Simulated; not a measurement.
# ZrSi: response properties, part 4 of 4

The task, for ZrSi: relax the cell, relax to small forces and stress, compute the phonons at Γ and, if it has a gap, its response to an electric field and compute the elastic constants.

DFT LDA, scalar-relativistic, plane waves, PAW.

### Step 7. What came out

What follows sums up all 4 parts. Changes of volume or cell count from the first structure of part 1.

| quantity | value |
| --- | --- |
| relaxed cell (conventional) | a = 3.710 Å, b = 9.816 Å, c = 3.718 Å, α = 90.00°, β = 90.00°, γ = 90.00° |
| space group (0.01 Å) | Cmcm (No. 63) |
| volume | 16.93 Å³/atom |
| formation energy (elements from runs with the same settings, not shown) | -1.03 eV/atom |
| optical modes at Γ | 164 to 409 cm⁻¹ |
| C11, C12, C44 (relaxed-ion) | 240, 74, 82 GPa |
| C33, C13, C66 (relaxed-ion) | 272, 130, 89 GPa |
| B, G, E (Hill) (relaxed-ion) | 158, 100, 248 GPa |
| Poisson ratio (relaxed-ion) | 0.24 |
| Debye temperature | 532 K |

In words: The relaxed volume is 3.2 % smaller than at the start. LDA usually gives cells that are too small. All optical modes at Γ are real, so no distortion that keeps the cell lowers the energy to second order; that says nothing of other wave vectors. It is stable against strain: the least eigenvalue of C is 82 GPa. By Pugh's rule of thumb B/G = 1.57 (under 1.75) points to a brittle solid; Young's modulus ranges from about 173 to 343 GPa with direction. In a metal such response values depend on mesh and smearing, which were not converged here.

Wall time of the runs: LDA single point (4 atoms), 1.6 s; LDA cell relaxation (2 runs, 4 atoms), 48 s each; LDA phonon run, 85 s; LDA elastic-constant run (4 atoms), 8 min. They ran on 4 threads (processor not recorded). Launch command: `dft run input.yaml --threads 4 --pin off --max-ram 10240MiB --backend cpu --events-out ev --progress --plain --runs-dir out`. The times give a sense of scale, and aren't a controlled comparison. The program was a development build.
